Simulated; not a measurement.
## Gd₂O₃: rattling a relaxed structure

It was relaxed at this level from a Materials Project cell.

These are results of DFT PBE, scalar-relativistic, plane waves, PAW, not measurements. Plane waves to 420 eV, a k mesh through Γ of 6×6×4 on the computed 5-atom cell and Gaussian smearing (0.02 eV); collinear spin from starting moments 7.5 7.5 0.0 0.0 0.0 μB.

The cell below (5 atoms, space group P-3m1 (No. 164)) is relaxed within its symmetry.

```yaml
crystal:
  lattice:
    - [3.74103, 0.00000, 0.00000]
    - [-1.87052, 3.23983, 0.00000]
    - [0.00000, 0.00000, 5.96259]
  atoms:
    - { symbol: Gd, position: [0.66667, 0.33333, 0.75111] }
    - { symbol: Gd, position: [0.33333, 0.66667, 0.24889] }
    - { symbol: O, position: [0.00000, 0.00000, 0.00000] }
    - { symbol: O, position: [0.66667, 0.33333, 0.35472] }
    - { symbol: O, position: [0.33333, 0.66667, 0.64528] }
```

For the test a repeat of it with 10 atoms (edges 3.74, 5.96, 6.48 Å) was strained at random (σ = 1.5 % a component), the atoms were moved at random (σ = 0.05 Å), and all was relaxed again on a coarse 4×2×2 mesh (in the run’s order of axes) with 0.10 eV smearing, with no symmetry imposed.

The 4f shell of Gd is treated without a Hubbard U, which places its levels poorly. The magnetic state reached may not be the lowest.

**Question.** Does it come back?

**Answer.** It returns, within 1 meV/atom of the unmoved cell on that mesh and with the same symmetry when read at 0.1 Å. So it is stable against the distortions that fit this cell and that this random move excites. Modes that don't fit the cell aren't tested.

Wall times, where recorded: PBE single point (10 atoms), 11 s; PBE cell relaxation (2 runs, 5 to 10 atoms), 28 to 67 s each. They ran on one thread of AMD EPYC 9R45 (Zen 5). Launch command: `dft run input.yaml --threads 1 --pin off --max-ram 2560MiB --backend cpu --events-out ev --progress --plain --runs-dir out`. Each time covers all that its run computed. The hosts were shared, and the program was a development build.
